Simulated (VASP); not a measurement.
Crystal: TcNi.

```
Tc Ni
1.0
     2.65416    0.00000    0.00000
    -1.32708    2.29857    0.00000
     0.00000    0.00000    4.20092
Tc Ni
1 1
Direct
  0.66667 0.33333 0.00000
  0.00000 0.00000 0.50000
```

The cell comes from a database or a generator and needn't be the stable form of this composition.

* Program: VASP 6.6.1
* Task: relaxation of cell and atoms
* Functional: r2SCAN
* Potentials or basis: VASP PAW PBE potentials, release 64 (Tc_pv, Ni)
* Cutoff: 600 eV
* k mesh: 11 × 11 × 6
* Occupations: methfessel-paxton, width 0.1 eV
* Spin: collinear spin, ferromagnetic start
* Starting moments: [0.0, 1.0] μB

At the start: pressure -6.8 GPa; volume 12.81 Å³/atom.

Where does the relaxation end?

Over 15 steps the energy falls by 8.5 meV/atom and the volume is 12.48 Å³/atom (-2.6 %); space group P-6m2 (No. 187, to 0.05 Å); moment 0.40 μB per cell.

Step by step:
```csv
step,energy change (eV),largest force (eV/Å),pressure (GPa),volume (Å³)
1,0.0000,0.0000,-6.79,25.63
2,0.0488,0.0000,16.72,23.66
3,-0.0161,0.0000,0.17,24.96
4,-0.0161,0.0000,0.19,24.94
5,-0.0153,0.0000,1.93,24.80
6,-0.0161,0.0000,0.46,24.93
7,-0.0169,0.0000,0.38,24.96
8,-0.0169,0.0000,0.21,24.96
9,-0.0169,0.0000,0.11,24.96
10,-0.0167,0.0000,0.33,24.94
11,-0.0169,0.0000,0.28,24.96
12,-0.0168,0.0000,-0.34,25.02
13,-0.0169,0.0000,-0.39,24.99
14,-0.0169,0.0000,-0.12,24.97
15,-0.0169,0.0000,-0.03,24.97
```

Final structure:
```
CELL_PARAMETERS angstrom
2.62020 0.00000 0.00000
-1.31010 2.26916 0.00000
0.00000 0.00000 4.19923
ATOMIC_POSITIONS crystal
Tc 0.66667 0.33333 0.00000
Ni 0.00000 0.00000 0.50000
```

Caveat: the PAW data sets were made with another functional, which shifts forces and pressure a little.

Time and hardware: the r2SCAN cell relaxation behind this (2 atoms in its input) took 13 min (wall time) on one MPI rank of Intel Xeon 6975P-C (Granite Rapids). Command: `mpirun -np 1 vasp_std > vasp.out`. The host was shared, so the time is rough.
